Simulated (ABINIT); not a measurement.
CuCl in ABINIT: convergence with pawecutdg

Input of the first run (pawecutdg 26 Ha); the others differ in this setting and in those tied to it:

Contents of run.abi:

```
# Pseudopotentials
pp_dirpath "./"
pseudos "Cu.LDA_PW-JTH.xml, Cl.LDA_PW-JTH.xml"

# Structure
acell 7.3888291473 7.3888291473 12.1320417201
rprim
     1.0000000000     0.0000000000     0.0000000000
    -0.5000000000     0.8660254038     0.0000000000
     0.0000000000     0.0000000000     1.0000000000
ntypat 2
znucl 29 17
natom 4
typat 1 1 2 2
xred
     0.6666666667     0.3333333333     0.5000000000
     0.3333333333     0.6666666667     0.0000000000
     0.6666666667     0.3333333333     0.8850000000
     0.3333333333     0.6666666667     0.3850000000

# Plane-wave basis
ecut 26.0
pawecutdg 26.0

# k points
kptopt 1
ngkpt 8 8 4
nshiftk 1
shiftk 0.0 0.0 0.0

# Exchange and correlation
ixc 7

# Bands and occupations
nband 32
occopt 4
tsmear 0.05 eV

# SCF cycle
nstep 100
tolvrs 1.0e-9

# Output
iomode 3
prtwf 0
prtden 0
prteig 0
prtebands 0
enunit 1
```

Potentials or basis: JTH PAW LDA v2.0.

Launch:

```bash
$ abinit run.abi > log 2>&1
```

Hardware: 1 thread of Arm Neoverse V1, with other jobs on the host.

Q: The values tried are 26 Ha, 31.2, 39, 46.8, 57.2, 70.2, 85.8, loosest first. From which on does the pressure stay within 0.1 GPa of the tightest run that finished?

A: From 31.2 on.

```
pawecutdg  energy less the tightest run (meV/atom)  pressure (GPa)  largest force (eV/Å)  SCF cycles  CPU time (s)  peak memory (GiB)
    26 Ha                                     0.30           -8.51                 0.030          14           150               0.17
     31.2                                     0.03           -8.43                 0.014          14           150               0.17
       39                                     0.16           -8.35                 0.015          14           150               0.18
     46.8                                    -0.18           -8.44                 0.005          14           150               0.19
     57.2                                    -0.17           -8.37                 0.019          15           160               0.21
     70.2                                    -0.06           -8.38                 0.014          15           160               0.22
     85.8                                     0.00           -8.39                 0.011          15           160               0.25
```

Against the tightest run, the energy stays within 1 meV/atom from 26 Ha on; the largest force stays within 0.005 eV/Å from 70.2 on. The tightest run that finished is the yardstick and may itself not be fully converged.
